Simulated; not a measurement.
Runs of the program on TiO2. The typed cell holds 9 atoms: a = 2.968 Å, b = 4.708 Å, c = 7.241 Å, α = 88.08°, β = 78.18°, γ = 90.00°. The cell comes from a database or a generator and needn't be the stable form of this composition.

```tsv
task	level	cell	cutoff (eV)	basis error allowed	gap on the mesh (eV)	pressure (GPa)	largest force (eV/Å)
single point	PBE	as given	410	0.001 eV/atom	2.26	(c)	0.12
band structure	PBEsol	as given	380	0.002 eV/atom	(d)	-2.9	0.19
single point	PBE	atoms moved at random, drawn with an rms of 0.05 Å	442	0.001 eV/atom	2.28	5.2	1.12
band structure	r2SCAN	as given	379	0.002 eV/atom	(b)	-1.3	(a)
band structure	LDA	as given	379	0.002 eV/atom	2.18	-8.5	0.49
```

Alike in all rows: potentials or basis all-electron LAPW, scalar-relativistic; no spin polarisation; k mesh 9 × 6 × 4; smearing fermi-dirac 0.05 eV.

Question: Fill in the values left out.

Answer: (a) 0.15; (b) 2.61; (c) 3.7; (d) 2.23.

Caveats: an odd mesh through Γ misses points on the zone boundary, where band edges often lie (some runs).

Cost: 5 timed runs behind this (inputs of 9 atoms) took 99 s to 2.4 min of wall time each (median 1.8 min), on 8 threads of Intel Xeon Platinum 8259CL (Skylake/Cascade Lake) or Intel Xeon Platinum 8488C (Sapphire Rapids). The hosts were shared with other jobs. The program was a development build.
